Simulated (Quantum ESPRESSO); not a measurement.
**AlIr under changes of volume**

One of the cells (13.427 Å³/atom); the others are scaled copies at fixed shape and fractional positions:

```
Ir Al
1.0
     2.99455    0.00000    0.00000
     0.00000    2.99455    0.00000
     0.00000    0.00000    2.99455
Ir Al
1 1
Direct
  0.50000 0.50000 0.50000
  0.00000 0.00000 0.00000
```

The cell comes from a database or a generator and needn't be the stable form of this composition.

| Property | Result |
| --- | --- |
| Program | Quantum ESPRESSO 7.5 |
| Functional | PBE |
| Potentials or basis | SSSP 1.3 efficiency PBE |
| Cutoff | 748 eV |
| Density cutoff | 5987 eV |
| k mesh | 9 × 9 × 9 |
| Occupations | fermi-dirac, width 0.05 eV |
| Spin | no spin polarisation |

| volume (Å³/atom) | energy over the lowest point (meV/atom) | pressure (GPa) |
| --- | --- | --- |
| 12.621 | 72.18 | 22.5 |
| 12.890 | 39.38 | 15.8 |
| 13.158 | ? | ? |
| 13.427 | 4.37 | 4.6 |
| 13.695 | 0.00 | -0.2 |
| 13.964 | 3.26 | -4.5 |
| 14.232 | 13.29 | -8.3 |

Problem. What does the run at 13.158 Å³/atom give?

Solution. Energy over the lowest point 17.14 meV/atom; pressure 9.9 GPa.

Worked out: A Birch-Murnaghan fit of order 3 (a polynomial in V^(-2/3)) to the other rows has its minimum at 13.71 Å³/atom with B0 = V·E''(V) = 230 GPa and B' = 4.5. It gives 17.19 meV/atom at 13.158 Å³/atom, against the run's 17.14, and -dE/dV = 10.4 GPa, against 9.9.

Energies are extrapolated to zero smearing.

Cost: 7 timed runs behind this (PBE single point; inputs of 2 atoms) needed 19 to 20 s of wall time each (median 19 s), on one thread of Arm Neoverse V1. Launch command: `OMP_NUM_THREADS=1 pw.x -in pw.in > pw.out`. The hosts were shared with other jobs.
